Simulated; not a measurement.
# MnAu2 (I4/mmm): notebook, part 2 of 3

Earlier steps stand in the parts before.

**4. Single point, PBEsol, collinear spin, ferromagnetic start**

input.yaml

```yaml
crystal:
  lattice:
    - [-1.6815, 1.6815, 4.296]
    - [1.6815, -1.6815, 4.296]
    - [1.6815, 1.6815, -4.296]
  atoms:
    - { symbol: Au, position: [0.65, 0.65, 0.0] }
    - { symbol: Au, position: [0.35, 0.35, 0.0] }
    - { symbol: Mn, position: [0.0, 0.0, 0.0], spin: 5.0 }
hamiltonian:
  xc: pbesol
  pseudopotentials: { kind: paw }
magnetization:
  spin_polarized: true
  initial_magnetization: 5.0
  spin_locking: { lock_magnetization: hard }
kpoints:
  mp_grid: { grid: [9, 9, 9] }
scf:
  occupations: { method: fermi_dirac, width: 0.05 }
  lower_state_search: "off"
output:
  forces: true
  stress: true
  eigenvalues: true
```

Potentials or basis: built-in PAW.

On the command line:

```sh
$ dft run input.yaml --threads 2 --pin off --max-ram 5632MiB --backend cpu --events-out ev --progress --plain --runs-dir out
```

What it wrote:

```text
Warning: output.stress: scf.convergence.dr2_threshold = 1e-7 eV (the SCF's general default) is looser than the 3e-10 eV advised for a printed stress (1e-10 eV for each atom of the cell: 3). What an SCF threshold leaves in a stress goes as its square root, and in the free energy as the threshold itself, and one threshold admits the most on a small cell: of the crystals measured, under no hybrid functional and no lock of the moments, on runs that ended without the residual-converged pass, on stresses that held no estimate of that error, the worst erred by over 100 MPa in a component at 1e-7 eV an atom and by under 5 at 1e-10. Set scf.convergence.dr2_threshold to 3e-10 eV or tighter. The threshold is an SCF's pass mark: one that does not reach it within its budget of iterations ends unconverged, or closes short of it on a stop that the run arms, and scf.convergence.dr2_threshold's page says what that costs each kind of run
Warning: RAYON_NUM_THREADS=2 ignored (pool sized by the plan → 2); use --threads N
basis.fft_grid_basis auto: the FFT boxes are laid along the combinations [[1, 0, 1], [0, 1, 1], [0, 0, 1]] of the cell's own vectors, 3.363, 3.363 and 4.910 Å long. The dense box has 24×24×36 points. Along the cell's own vectors, as sized, it would have 36×36×36, 2.25 times as many. Of the 16 symmetry operations that the crystal satisfies within crystal.symmetry.tolerance (time reversal apart; of a slab, those that keep its plane) the dense box along the cell's own vectors carries 16, and the one as laid loses 12 of those. basis.fft_grid_basis: typed keeps the cell's own vectors: state it where this run's energies or levels are differenced outside the engine with another run's, or held beside a run that keeps those vectors.
Engine: dft, aarch64-unknown-linux-gnu
Pseudopotentials: kind: paw
Pseudopotential: Au, paw, valence charge 19, recommended cutoff 420 eV (normal), Au.paw
Pseudopotential: Mn, paw, valence charge 15, recommended cutoff 420 eV (normal), Mn.paw
Functional definition: PBEsol
  exchange = pbesol_x
  correlation = pbesol_c
Crystal: 3 atoms, lattice volume = 48.587 Å³
Basis set: ecut = 420 eV, 963 PW (Γ), FFT grids on a1+a3, a2+a3, a3, exchange–correlation on 48×48×72 points (8 copies of the dense FFT grid, shifted against one another)
Bands: 35, of which v1, the nominal top of the filled ones, is band 27 counted from 1 (26 counted from 0)
Symmetry: 16 space group operations
Space group: I4/mmm (ITA 139), of the structure as read, at distance tolerance 3.6e-5 Å
Magnetic group: BNS 139.531 (UNI 1191), of the structure as read, at distance tolerance 3.6e-5 Å
k-points: 75 of 729
Non-local potential: Au, projectors of the file, l = 0: 3, l = 1: 2, l = 2: 2, l = 3: 1
Non-local potential: Mn, projectors of the file, l = 0: 3, l = 1: 2, l = 2: 3, l = 3: 1
[... 30 lines left out ...]
Free energy (F): -29882.501956 eV
Harris-Foulkes:  -29882.501956 eV  (|F-HF|=2.10e-8)
Internal energy: -29882.494172 eV  (E = F + TS)
E sigma→0 (E₀):  -29882.498064 eV
Entropy (-TS):   -0.007784 eV (-2.595 meV/atom)
Fermi energy:    19.207954 (↑ 20.080634, ↓ 18.335274) eV
--- Per-component energies (eV) ---
  E_band       = -668.483089
  E_kinetic    = 1511.831302
  E_local      = -5367.558722  (includes V_loc(G=0)·N_el)
  E_nonlocal   = 403.340867
  E_hartree    = 2254.222348
  E_xc         = -566.132368
  E_vxc        = -694.419007  (∫ρ·V_xc dr)
  E_paw        = -20405.268882  (= ΣΔE_a)
  E_vpaw       = -1030.112812  (= ΣTr[D̂ρ^β])
  E_aug_tail   = 0.002698  (compensation charges beyond the density's cutoff)
  E_ewald      = -7713.720024
  E_core_change = 0.788608  (= ΣΔE_core)
  E_smearing   = -0.007784  (= −TS)
  E_closure    = -0.000000  (closes the sum)
  Σ components = -29882.501956   (vs F -29882.501956, Δ=0.00e0)
--- Forces (eV/Å), atoms counted from 1 ---
  atom   1  Au     0.00000000    -0.00000000     1.93793575
  atom   2  Au    -0.00000000     0.00000000    -1.93793575
  atom   3  Mn    -0.00000000     0.00000000    -0.00000000
  max |Σ_I F_I| component: 4.44e-16 eV/Å
--- Stress (GPa, compression-positive) ---
        3.850495       0.000000       0.000000
        0.000000       3.850495       0.000000
       -0.000000      -0.000000      13.671428
  P = ⅓ Tr σ = 7.1241 GPa (71.241 kbar)
--- Band table (eV; the first three rows and the last of 150) ---
  k-point 0 ↑: bands = ["-86.8682", "-86.8513", "-62.2089", "-38.4272", "-38.2531", "-38.2531", "-38.2225", "-38.2225", "-38.1676", "-31.0884", "-31.0705", "-31.0705", "9.1606", "13.1774", "13.2440", "13.3679", "13.5555", "13.8359", "14.4648", "14.4648", "14.7917", "14.7917", "15.6597", "15.8337", "16.2733", "16.2733", "16.9517", "17.3608", "20.9778", "22.1176", "27.9439", "27.9439", "28.4677", "28.4677", "29.3179"]
  k-point 1 ↑: bands = ["-86.8678", "-86.8515", "-62.2088", "-38.4252", "-38.2558", "-38.2512", "-38.2296", "-38.2235", "-38.1673", "-31.0879", "-31.0725", "-31.0719", "9.5457", "13.3148", "13.3310", "13.3363", "13.4659", "13.8670", "13.9843", "14.6143", "14.6765", "14.7601", "15.4156", "15.8253", "16.3168", "16.9006", "16.9511", "17.4945", "21.4157", "22.4497", "25.7621", "26.1253", "26.7986", "27.4737", "32.4374"]
  k-point 2 ↑: bands = ["-86.8667", "-86.8523", "-62.2083", "-38.4188", "-38.2626", "-38.2492", "-38.2441", "-38.2260", "-38.1688", "-31.0871", "-31.0767", "-31.0755", "10.5423", "12.8930", "13.2810", "13.5748", "13.6423", "13.8382", "14.0272", "14.0503", "14.7026", "15.1146", "15.8206", "15.8578", "16.4001", "16.8004", "17.3519", "17.3693", "22.5834", "23.0965", "23.7968", "24.5103", "25.0126", "25.6364", "30.2134"]
  k-point 74 ↓: bands = ["-86.7409", "-86.7357", "-57.7840", "-38.2371", "-38.1322", "-38.1314", "-38.0857", "-38.0634", "-38.0587", "-26.7318", "-26.7297", "-26.7208", "11.8614", "12.2228", "12.4617", "12.8580", "13.6862", "13.9217", "14.6293", "14.9731", "15.3887", "16.2030", "16.2733", "16.8894", "20.0036", "20.4706", "20.5389", "20.6225", "20.6738", "23.1978", "24.8628", "30.2051", "30.6593", "32.7329", "33.3356"]
```

Run time: 8.9 s. Hardware: 2 threads of Arm Neoverse V1, shared host; peak memory 0.45 GiB.

What came out:

| Quantity | Value |
| --- | --- |
| Free energy | -29882.5020 eV |
| Pressure | 7.1 GPa |
| Largest force | 1.938 eV/Å |
| Net moment | 5.00 μB per cell |
| Absolute moment | 5.00 μB per cell |
| Site moments | Au +0.21; Mn +4.15 μB |

Forces in eV/Å, atoms in the order of the input:
```
Au   0.000  0.000  1.938
Au   0.000  0.000 -1.938
Mn   0.000  0.000  0.000
```

Stress tensor (GPa, compression positive):
```
 3.85  0.00  0.00
 0.00  3.85  0.00
 0.00  0.00 13.67
```

Caveat: the total moment is fixed, so each spin has its own Fermi level; the PAW data sets come from PBE, with cores solved anew for the run's functional, which leaves a small shift of forces and pressure; forces of over 1 eV/Å show positions far from the minimum, so gaps and moduli don't describe the material at rest; the thresholds are loose for stress. The run has no spin-orbit coupling, so splittings on Au are missing.

**5. Single point, PBEsol, collinear spin, ferromagnetic start**

input.yaml, as its differences from that of step 4:

```diff
@@ -8,3 +8,3 @@
     - { symbol: Au, position: [0.35, 0.35, 0.0] }
-    - { symbol: Mn, position: [0.0, 0.0, 0.0], spin: 5.0 }
+    - { symbol: Mn, position: [0.0, 0.0, 0.0], spin: 6.0 }
 hamiltonian:
@@ -14,3 +14,3 @@
   spin_polarized: true
-  initial_magnetization: 5.0
+  initial_magnetization: 6.0
   spin_locking: { lock_magnetization: hard }
```

Potentials or basis: built-in PAW.

On the command line:

```sh
$ dft run input.yaml --threads 2 --pin off --max-ram 5632MiB --backend cpu --events-out ev --progress --plain --runs-dir out
```

What it wrote:

```text
Warning: output.stress: scf.convergence.dr2_threshold = 1e-7 eV (the SCF's general default) is looser than the 3e-10 eV advised for a printed stress (1e-10 eV for each atom of the cell: 3). What an SCF threshold leaves in a stress goes as its square root, and in the free energy as the threshold itself, and one threshold admits the most on a small cell: of the crystals measured, under no hybrid functional and no lock of the moments, on runs that ended without the residual-converged pass, on stresses that held no estimate of that error, the worst erred by over 100 MPa in a component at 1e-7 eV an atom and by under 5 at 1e-10. Set scf.convergence.dr2_threshold to 3e-10 eV or tighter. The threshold is an SCF's pass mark: one that does not reach it within its budget of iterations ends unconverged, or closes short of it on a stop that the run arms, and scf.convergence.dr2_threshold's page says what that costs each kind of run
Warning: RAYON_NUM_THREADS=2 ignored (pool sized by the plan → 2); use --threads N
basis.fft_grid_basis auto: the FFT boxes are laid along the combinations [[1, 0, 1], [0, 1, 1], [0, 0, 1]] of the cell's own vectors, 3.363, 3.363 and 4.910 Å long. The dense box has 24×24×36 points. Along the cell's own vectors, as sized, it would have 36×36×36, 2.25 times as many. Of the 16 symmetry operations that the crystal satisfies within crystal.symmetry.tolerance (time reversal apart; of a slab, those that keep its plane) the dense box along the cell's own vectors carries 16, and the one as laid loses 12 of those. basis.fft_grid_basis: typed keeps the cell's own vectors: state it where this run's energies or levels are differenced outside the engine with another run's, or held beside a run that keeps those vectors.
[... 7 set-up lines as earlier in the session ...]
Crystal: 3 atoms, lattice volume = 48.587 Å³
Basis set: ecut = 420 eV, 963 PW (Γ), FFT grids on a1+a3, a2+a3, a3, exchange–correlation on 48×48×72 points (8 copies of the dense FFT grid, shifted against one another)
Bands: 36, of which v1, the nominal top of the filled ones, is band 27 counted from 1 (26 counted from 0)
[... 2 set-up lines as earlier in the session ...]
Magnetic group: BNS 139.531 (UNI 1191), of the structure as read, at distance tolerance 3.6e-5 Å
k-points: 75 of 729
[... 8 set-up lines as earlier in the session ...]
Starting moments: Σ|m| = 6 μB on 1 of 3 sites
[... 2 set-up lines as earlier in the session ...]
SCF iter   1: F=—  HF=-29890.317214 eV  |F-HF|=—  |Δ(HF+E_count)|=         —  Δρ=4.10e-1 (↑5.97e-2 ↓4.10e-1)  dr2=1.36e2  dr2_m=1.77e1  M=6.000 μB ∫|m|=6.000 μB  β_m=0.30  ethr=3.10e-3  ⟨swp⟩=6.0  Hψ=19558  notcnv=0  defer=15
preconditioner: auto → Kerker (q_TF=auto, 2.768 Å⁻¹)  [metal: Δε(μ)=0.007 eV  Ē_g=8.541 eV  σ=0.050 eV  W_gap=0.03  n_scr=14 (ndim 8)  ℏωp=28.7 eV  f_vac=0.000  D(μ)=4.13/eV (n_scr^D=36)]
spin=Collinear: Kerker preconditioning applied to the charge; magnetization (m = ρ↑ − ρ↓) channel mixes plain (no charge-response kernel on spin).
SCF iter   2: F=—  HF=-29881.950851 eV  |F-HF|=—  |Δ(HF+E_count)|=    8.37e0  Δρ=9.76e-2 (↑9.76e-2 ↓2.51e-2)  dr2=3.76e0  dr2_m=8.50e-1  M=6.000 μB ∫|m|=6.000 μB  β_m=0.30  ethr=3.10e-3  ⟨swp⟩=4.0  Hψ=13972  notcnv=0  defer=325
SCF iter   3: F=—  HF=-29881.258231 eV  |F-HF|=—  |Δ(HF+E_count)|=   6.93e-1  Δρ=4.80e-2 (↑4.80e-2 ↓1.68e-2)  dr2=1.23e0  dr2_m=2.26e-1  M=6.000 μB ∫|m|=6.000 μB  β_m=0.46  ethr=3.10e-3  ⟨swp⟩=2.4  Hψ=10272  notcnv=0  defer=391
SCF iter   4: F=—  HF=-29881.188367 eV  |F-HF|=—  |Δ(HF+E_count)|=   6.99e-2  Δρ=8.25e-3 (↑8.25e-3 ↓6.86e-3)  dr2=1.57e-1  dr2_m=7.33e-3  M=6.000 μB ∫|m|=6.000 μB  β_m=0.64  ethr=2.32e-3  ⟨swp⟩=2.5  Hψ=9348  notcnv=0  defer=391
SCF iter   5: F=—  HF=-29881.196960 eV  |F-HF|=—  |Δ(HF+E_count)|=   8.59e-3  Δρ=3.55e-3 (↑2.30e-3 ↓3.55e-3)  dr2=1.35e-2  dr2_m=5.42e-4  M=6.000 μB ∫|m|=6.000 μB  β_m=0.72  ethr=2.97e-4  ⟨swp⟩=2.2  Hψ=11141  notcnv=0  defer=411
SCF iter   6: F=—  HF=-29881.193926 eV  |F-HF|=—  |Δ(HF+E_count)|=   3.03e-3  Δρ=1.26e-3 (↑1.04e-3 ↓1.26e-3)  dr2=1.35e-3  dr2_m=3.85e-4  M=6.000 μB ∫|m|=6.000 μB  β_m=0.86  ethr=2.54e-5  ⟨swp⟩=2.5  Hψ=8444  notcnv=0  defer=411
SCF iter   7: F=—  HF=-29881.193709 eV  |F-HF|=—  |Δ(HF+E_count)|=   2.17e-4  Δρ=3.31e-4 (↑3.31e-4 ↓2.51e-4)  dr2=7.55e-5  dr2_m=2.69e-5  M=6.000 μB ∫|m|=6.000 μB  β_m=0.93  ethr=2.55e-6  ⟨swp⟩=2.1  Hψ=7158  notcnv=0  defer=411
SCF iter   8: F=—  HF=-29881.193699 eV  |F-HF|=—  |Δ(HF+E_count)|=   9.86e-6  Δρ=4.46e-5 (↑4.46e-5 ↓3.50e-5)  dr2=2.04e-6  dr2_m=1.67e-7  M=6.000 μB ∫|m|=6.000 μB  β_m=0.97  ethr=1.42e-7  ⟨swp⟩=2.1  Hψ=6889  notcnv=0  defer=411
SCF iter   9: F=—  HF=-29881.193699 eV  |F-HF|=—  |Δ(HF+E_count)|=   4.26e-7  Δρ=2.24e-5 (↑2.24e-5 ↓1.71e-5)  dr2=6.75e-7  dr2_m=1.56e-8  M=6.000 μB ∫|m|=6.000 μB  β_m=0.98  ethr=3.84e-9  ⟨swp⟩=2.0  Hψ=8488  notcnv=0  defer=411
SCF iter  10: F=-29881.193699 eV  HF=-29881.193699 eV  |F-HF|=1.22e-8  |Δ(HF+E_count)|=   7.75e-8  Δρ=5.04e-6 (↑5.04e-6 ↓3.95e-6)  dr2=2.10e-8  dr2_m=2.75e-9  M=6.000 μB ∫|m|=6.000 μB  ethr=1.89e-10  ⟨swp⟩=9.2  Hψ=25420  notcnv=0
SCF 1 converged in 10 iterations: F = -29881.193699 eV  dr2 = 2.10e-8
SCF converged after 10 iterations
Stability checked in part: among states of this total moment the steps that led to this state did not find it unstable. No probe was made; neither looks for a lower state of another moment (fixed_total_moment; see scf.lower_state_search)
Magnetization: 6.0000 μB (29.5000 up, 23.5000 down)
Absolute magnetization: 6.0000 μB (∫|ρ↑−ρ↓|, with the PAW one-centre terms)
Spin contamination: 0.0087 ħ² per cell (⟨S²⟩ above its minimum at these occupations)
Per-site moments (μB) at R_I (Å): [(0.364228567773307, 1.06326), (0.36422856777330637, 1.06326), (4.42776023954845, 1.115725950940967)]
Free energy (F): -29881.193699 eV
Harris-Foulkes:  -29881.193699 eV  (|F-HF|=1.22e-8)
Internal energy: -29881.185645 eV  (E = F + TS)
E sigma→0 (E₀):  -29881.189672 eV
Entropy (-TS):   -0.008054 eV (-2.685 meV/atom)
Fermi energy:    19.431678 (↑ 21.202010, ↓ 17.661347) eV
--- Per-component energies (eV) ---
  E_band       = -666.962320
  E_kinetic    = 1512.478465
  E_local      = -5367.583000  (includes V_loc(G=0)·N_el)
  E_nonlocal   = 404.443768
  E_hartree    = 2254.331772
  E_xc         = -566.424940
  E_vxc        = -694.814647  (∫ρ·V_xc dr)
  E_paw        = -20405.502992  (= ΣΔE_a)
  E_vpaw       = -1030.162278  (= ΣTr[D̂ρ^β])
  E_aug_tail   = 0.002697  (compensation charges beyond the density's cutoff)
  E_ewald      = -7713.720024
  E_core_change = 0.788608  (= ΣΔE_core)
  E_smearing   = -0.008054  (= −TS)
  E_closure    = 0.000000  (closes the sum)
  Σ components = -29881.193699   (vs F -29881.193699, Δ=0.00e0)
--- Forces (eV/Å), atoms counted from 1 ---
  atom   1  Au    -0.00000000     0.00000000     1.98679012
  atom   2  Au     0.00000000     0.00000000    -1.98679012
  atom   3  Mn    -0.00000000     0.00000000     0.00000000
  max |Σ_I F_I| component: 4.44e-16 eV/Å
--- Stress (GPa, compression-positive) ---
       11.544643       0.000000       0.000000
        0.000000      11.544643       0.000000
        0.000000      -0.000000      21.120005
  P = ⅓ Tr σ = 14.7364 GPa (147.364 kbar)
--- Band table (eV; the first three rows and the last of 150) ---
  k-point 0 ↑: bands = ["-86.8410", "-86.8240", "-62.4129", "-38.4157", "-38.2287", "-38.2287", "-38.1981", "-38.1981", "-38.1552", "-31.3029", "-31.2687", "-31.2687", "9.0382", "13.1069", "13.2229", "13.2905", "13.5093", "13.7801", "14.4351", "14.4351", "14.7779", "14.7779", "15.4783", "15.8333", "16.0800", "16.0800", "16.8435", "17.1868", "20.8356", "22.0369", "27.8147", "27.8147", "28.3663", "28.3663", "29.1883", "30.1681"]
  k-point 1 ↑: bands = ["-86.8405", "-86.8242", "-62.4127", "-38.4137", "-38.2314", "-38.2274", "-38.2053", "-38.1991", "-38.1544", "-31.3024", "-31.2707", "-31.2701", "9.4235", "13.2408", "13.2640", "13.3064", "13.4181", "13.8241", "13.9296", "14.5891", "14.6469", "14.7424", "15.3494", "15.6382", "16.1320", "16.7879", "16.8386", "17.3321", "21.2787", "22.3663", "25.6544", "25.9995", "26.6747", "27.3804", "32.2881", "32.3132"]
  k-point 2 ↑: bands = ["-86.8395", "-86.8250", "-62.4123", "-38.4071", "-38.2383", "-38.2251", "-38.2214", "-38.2017", "-38.1548", "-31.3016", "-31.2750", "-31.2737", "10.4232", "12.8388", "13.2115", "13.5447", "13.5665", "13.7976", "13.9791", "13.9999", "14.6694", "15.0920", "15.6528", "15.7861", "16.2406", "16.6730", "17.1874", "17.2568", "22.4502", "23.0141", "23.6907", "24.3942", "24.8982", "25.5466", "30.0929", "34.2787"]
  k-point 74 ↓: bands = ["-86.6490", "-86.6438", "-57.7369", "-38.1456", "-38.0362", "-38.0353", "-37.9931", "-37.9675", "-37.9638", "-26.6831", "-26.6810", "-26.6773", "12.0310", "12.3602", "12.5744", "12.9781", "13.7964", "14.0343", "14.7423", "15.0814", "15.4970", "16.3045", "16.3743", "17.0093", "20.0496", "20.5344", "20.6016", "20.7133", "20.7835", "23.3501", "25.0166", "30.3609", "30.8143", "32.8746", "33.4759", "33.5700"]
```

It took 9.3 s on 2 threads of Arm Neoverse V1, shared host; peak memory 0.45 GiB.

What came out:

- Free energy: -29881.1937 eV
- Pressure: 14.7 GPa
- Largest force: 1.987 eV/Å
- Net moment: 6.00 μB per cell
- Absolute moment: 6.00 μB per cell
- Site moments: Au +0.36; Mn +4.43 μB

Forces in eV/Å, atoms in the order of the input:
```
Au   0.000  0.000  1.987
Au   0.000  0.000 -1.987
Mn   0.000  0.000  0.000
```

Stress tensor (GPa, compression positive):
```
11.54  0.00  0.00
 0.00 11.54  0.00
 0.00  0.00 21.12
```

Caveat: the total moment is fixed, so each spin has its own Fermi level; the PAW data sets come from PBE, with cores solved anew for the run's functional, which leaves a small shift of forces and pressure; forces of over 1 eV/Å show positions far from the minimum, so gaps and moduli don't describe the material at rest; the thresholds are loose for stress. The run has no spin-orbit coupling, so splittings on Au are missing.

(Continued in part 3 of 3.)
